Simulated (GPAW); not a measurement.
The system is TiAu.

```
CELL_PARAMETERS angstrom
3.32226 0.00000 0.00000
0.00000 3.32226 0.00000
0.00000 0.00000 6.10292
ATOMIC_POSITIONS crystal
Au 0.50000 0.00000 0.63966
Au 0.00000 0.50000 0.36034
Ti 0.50000 0.00000 0.13550
Ti 0.00000 0.50000 0.86450
```

Measurements of this composition are mostly on another form, of space group No. 51.

* Program: GPAW 26.7.0
* Task: relaxation of cell and atoms
* Functional: PBEsol
* Dispersion: D3(BJ)
* Potentials or basis: PAW data sets generated in the run's folder for this functional
* Cutoff: 600 eV
* Basis: pw
* k mesh: 6 × 6 × 3
* Occupations: fermi-dirac, width 0.05 eV
* Spin: no spin polarisation

At the start: pressure -9.0 GPa; volume 16.84 Å³/atom.

Question: Where does the relaxation end?

Answer: Over 6 steps the energy falls by 25.3 meV/atom and the volume is 15.91 Å³/atom (-5.5 %); space group P4/nmm (No. 129, to 0.05 Å).

The path:
| step | energy change (eV) | largest force (eV/Å) | pressure (GPa) | volume (Å³) |
| --- | --- | --- | --- | --- |
| 1 | 0.0000 | 0.0405 | -9.04 | 67.36 |
| 2 | -0.0337 | 0.0581 | -7.59 | 66.68 |
| 3 | -0.0993 | 0.1295 | 0.77 | 63.39 |
| 4 | -0.1009 | 0.0913 | 0.00 | 63.65 |
| 5 | -0.1013 | 0.0557 | -0.11 | 63.67 |
| 6 | -0.1013 | 0.0024 | -0.06 | 63.64 |

Final structure:
```
CELL_PARAMETERS angstrom
3.26214 0.00000 0.00000
0.00000 3.26214 0.00000
0.00000 0.00000 5.98009
ATOMIC_POSITIONS crystal
Au 0.50000 0.00000 0.63967
Au 0.00000 0.50000 0.36033
Ti 0.50000 0.00000 0.13359
Ti 0.00000 0.50000 0.86641
```

Caveat: with these Cu and Au data sets, volumes or pressures lay over 1.5 % or 2 GPa off other programs in two to four cells of ten; the real-space grid changes only in steps as the cell moves; pairwise dispersion overbinds metals, which lowers pressure and volume.

Run time: the PBEsol+D3(BJ) cell relaxation behind this (4 atoms in its input) took 2.7 min on one thread of Arm Neoverse V2. The host was shared, so the time is rough.
